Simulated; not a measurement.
All numbers below come from DFT PBE, scalar-relativistic, plane waves, PAW.

Settings: cutoff 420 eV, Γ-centred mesh 12×12×12 on the computed 4-atom cell, Gaussian smearing of 0.02 eV; no spin polarisation.

```xyz
4
Lattice="1.5768 0.9103 5.9998 -1.5768 0.9103 5.9998 0.0000 -1.8207 5.9998" Properties=species:S:1:pos:R:3 pbc="T T T"
Na    0.0000    0.0000    8.9997
Nb    0.0000    0.0000    0.0000
N     0.0000    0.0000   13.1331
N     0.0000    0.0000    4.8662
```

**Question.** Is this geometry at equilibrium? Which atom feels the largest force?

**Answer.** It isn't. Atom 3 (N) feels (0.00, 0.00, -0.50) eV/Å, 0.502 eV/Å in size, and symmetry-related atoms feel the same size.

**Question.** Give all forces and the stress.

**Answer.**
```tsv
atom	Fx	Fy	Fz
Na1	0.000	0.000	0.000
Nb2	0.000	0.000	0.000
N3	0.000	0.000	-0.502
N4	0.000	0.000	0.502
```
Stress (GPa, compression positive):
```
 -5.22   0.00   0.00
  0.00  -5.22   0.00
  0.00   0.00 -11.84
```

Timing: the PBE single point behind this (4 atoms in its input) took 22 s (wall time) on one thread (processor not recorded). Launch command: `dft run input.yaml --threads 1 --pin off --max-ram 1331MiB --backend cpu --events-out ev --progress --plain --runs-dir out`. The program was a development build.
